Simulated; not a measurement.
ScF3:

```
Sc F
1.0
     4.01245    0.00000    0.00000
     0.00000    4.01245    0.00000
     0.00000    0.00000    4.01245
Sc F
1 3
Direct
  0.00000 0.00000 0.00000
  0.00000 0.00000 0.50000
  0.00000 0.50000 0.00000
  0.50000 0.00000 0.00000
```

Base run:

- Program: an electronic-structure code
- Functional: r2SCAN
- Potentials or basis: built-in PAW
- Cutoff: 500 eV
- Density cutoff: 2000 eV
- k mesh: 7 × 7 × 7
- Occupations: fermi-dirac, width 0.05 eV
- Spin: no spin polarisation

Its results: band gap on the k mesh 7.09 eV, indirect (least direct gap 7.58 eV); pressure 1.4 GPa.

The run is repeated on the same cell with these changes: hubbard terms from none to Sc d U = 4.5 eV; hubbard projectors from none to ortho-atomic (the default). What comes out?

Band gap on the k mesh 8.27 eV, indirect (least direct gap 8.80 eV); pressure 5.0 GPa.

The U term pushes filled and empty states of the shell apart.

Caveats: the PAW data sets come from PBE, with cores solved anew for the run's functional, which leaves a small shift of forces and pressure.

A k mesh can miss the band edges.

Not every run made on this cell is shown here.

Wall-clock times with 4 atoms in the input: r2SCAN band structure, 5.2 s on 2 threads of Intel Xeon at 2.7 GHz; r2SCAN+U band structure, 8.1 s on 2 threads of Arm Neoverse V1. Each time covers all that its run computed. The hosts were shared with other jobs. The program was a development build.
